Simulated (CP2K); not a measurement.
The system is ScCu.

```
CELL_PARAMETERS angstrom
3.25600 0.00000 0.00000
0.00000 3.25600 0.00000
0.00000 0.00000 3.25600
ATOMIC_POSITIONS crystal
Cu 0.00000 0.00000 0.00000
Sc 0.50000 0.50000 0.50000
```

Base run:

- Program: CP2K 2026.2
- Functional: PBE
- Potentials or basis: POTENTIAL_UZH Cu GTH-PBE-q11, Sc GTH-PBE-q11; TZVP-MOLOPT-PBE-GTH basis
- Density cutoff: 9184 eV
- k mesh: 8 × 8 × 8
- Occupations: fermi-dirac, width 0.05 eV
- Spin: no spin polarisation

Its results: band gap on the k mesh none (metal or under the smearing width); pressure 0.2 GPa.

**Question.** The run is repeated on the same cell with these changes: functional from PBE to optB88-vdW. What comes out?

**Answer.** Band gap on the k mesh none (metal or under the smearing width); pressure -0.8 GPa.

Caveats: the basis of atomic orbitals isn't converged, which shifts pressures, moduli and gaps; the potentials were made for another functional, which shifts forces and pressure (some runs).

Wall times with 2 atoms in the input: PBE single point, 1.9 min; optB88-vdW single point, 2.1 min. They ran on one thread of Arm Neoverse V2. Launch command: `OMP_NUM_THREADS=1 cp2k.psmp -i sccu_scf.inp -o sccu_scf.out`. This isn't a like-for-like benchmark. The hosts were shared, so the times are rough.
